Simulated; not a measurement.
An elastic constant from a strain scan in Ge2Pt

Level of theory: DFT PBE, scalar-relativistic, plane waves, PAW. Cutoff 420 eV, Γ-centred 8×8×16 k-points, Gaussian smearing of 0.15 eV. Spin–orbit coupling is left out, which can shift energies with elements as heavy as these. No spin polarisation. Energies are free energies at this smearing, counted from the undisturbed cell; pressure is positive in compression.

Zero of the scan (relaxed at this level; it needn't be the usual structure):

```
Ge Pt
1.0
     5.82482    0.00000    0.00000
     0.00000    6.27297    0.00000
     0.00000    0.00000    2.99810
Ge Pt
4 2
Direct
  0.16929 0.62766 0.00000
  0.83071 0.37234 0.00000
  0.33071 0.12766 0.50000
  0.66929 0.87234 0.50000
  0.00000 0.00000 0.00000
  0.50000 0.50000 0.50000
```

The cell is strained by ε times the Voigt pattern (1, 0, 0, 0, 0, 0) (xx, yy, zz, yz, xz, xy; engineering shear) with fractional coordinates fixed. The cell holds 6 atoms in V0 = 109.55 Å³. The stress column is τ = (1/V0) dE/dε, got from the stress tensor σ (compression positive) at each point as −det(1 + εP) σ : P(1 + εP)⁻¹, with P the pattern as a tensor.

| ε | ΔE (meV/atom) | τ (GPa) |
| --- | --- | --- |
| -0.0150 | 2.919 | -3.514 |
| -0.0100 | 1.265 | -2.295 |
| -0.0050 | 0.298 | -1.105 |
| 0.0000 | 0.000 | 0.055 |
| 0.0050 | 0.356 | 1.183 |
| 0.0100 | 1.344 | 2.280 |
| 0.0150 | 2.948 | 3.344 |
| 0.0175 | 3.974 | 3.864 |
| 0.0200 | ? | ? |

Q: Which combination of elastic constants does this scan measure, and how large is it?

A: For small ε, τ = τ0 + Kε with K = pᵀCp, which for this pattern is C11 in the Cartesian frame shown. The parabola through τ at ε = -0.0050, 0 and 0.0050 has slope K = 229 GPa at zero. The energies per cell, E = NΔE, of the same two points give K = 2[E(ε₊)/ε₊ − E(ε₋)/ε₋]/[(ε₊ − ε₋)V0] = 229 GPa, in agreement. These are clamped-ion values.

Q: Predict the withheld row at ε = 0.0200 from the harmonic law, and compare.

A: ΔE = V0(τ0 ε + Kε²/2)/N = 5.339 meV/atom and τ = 4.63 GPa. The calculation gives 5.148 meV/atom and 4.38 GPa, a miss of 3.6 % of the harmonic energy, so the harmonic law still holds here.

Forces appear on the atoms along this scan, and letting them relax would lower the energy and soften the response. In a metal these slopes depend on the k mesh and the smearing.

Cost: 10 runs of about 3.1 core-minutes in all, on AMD EPYC 9R45 (Zen 5) (shared hosts).